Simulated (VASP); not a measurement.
YB6:

```
Y B
1.0
     4.11300    0.00000    0.00000
     0.00000    4.11300    0.00000
     0.00000    0.00000    4.11300
Y B
1 6
Direct
  0.00000 0.00000 0.00000
  0.20700 0.50000 0.50000
  0.50000 0.20700 0.50000
  0.79300 0.50000 0.50000
  0.50000 0.79300 0.50000
  0.50000 0.50000 0.20700
  0.50000 0.50000 0.79300
```

- Program: VASP 6.6.1
- Task: relaxation of cell and atoms
- Functional: r2SCAN
- Potentials or basis: VASP PAW PBE potentials, release 64 (Y_sv, B)
- Cutoff: 600 eV
- k mesh: 10 × 10 × 10
- Occupations: gaussian, width 0.1 eV
- Spin: no spin polarisation

At the start: pressure -0.2 GPa; volume 9.94 Å³/atom.

Q: How do energy, volume and symmetry change on relaxing?

A: Over 8 steps the energy falls by 32.9 meV/atom and the volume is 9.77 Å³/atom (-1.7 %); space group Pm-3m (No. 221, to 0.05 Å).

Step by step:
| step | energy change (eV) | largest force (eV/Å) | pressure (GPa) | volume (Å³) |
| --- | --- | --- | --- | --- |
| 1 | 0.0000 | 2.2363 | -0.16 | 69.58 |
| 2 | 1.0364 | 5.8321 | -0.93 | 69.48 |
| 3 | -0.2200 | 0.0397 | -2.90 | 69.55 |
| 4 | -0.2201 | 0.0065 | -2.87 | 69.55 |
| 5 | -0.2291 | 0.0475 | 1.01 | 68.02 |
| 6 | -0.2304 | 0.0321 | -0.04 | 68.41 |
| 7 | -0.2303 | 0.0609 | 0.08 | 68.40 |
| 8 | -0.2304 | 0.0002 | 0.01 | 68.41 |

Final structure:
```
Y B
1.0
     4.08980    0.00000    0.00000
     0.00000    4.08980    0.00000
     0.00000    0.00000    4.08980
Y B
1 6
Direct
  0.00000 0.00000 0.00000
  0.19884 0.50000 0.50000
  0.50000 0.19884 0.50000
  0.80116 0.50000 0.50000
  0.50000 0.80116 0.50000
  0.50000 0.50000 0.19884
  0.50000 0.50000 0.80116
```

Caveat: the PAW data sets were made with another functional, which shifts forces and pressure a little.

The r2SCAN cell relaxation behind this (7 atoms in its input) needed 15 min (wall time) on one MPI rank of Intel Xeon Platinum 8559C (Emerald Rapids). The command was `mpirun -np 1 vasp_std > vasp.out`. The host was shared with other jobs, which can slow a run.
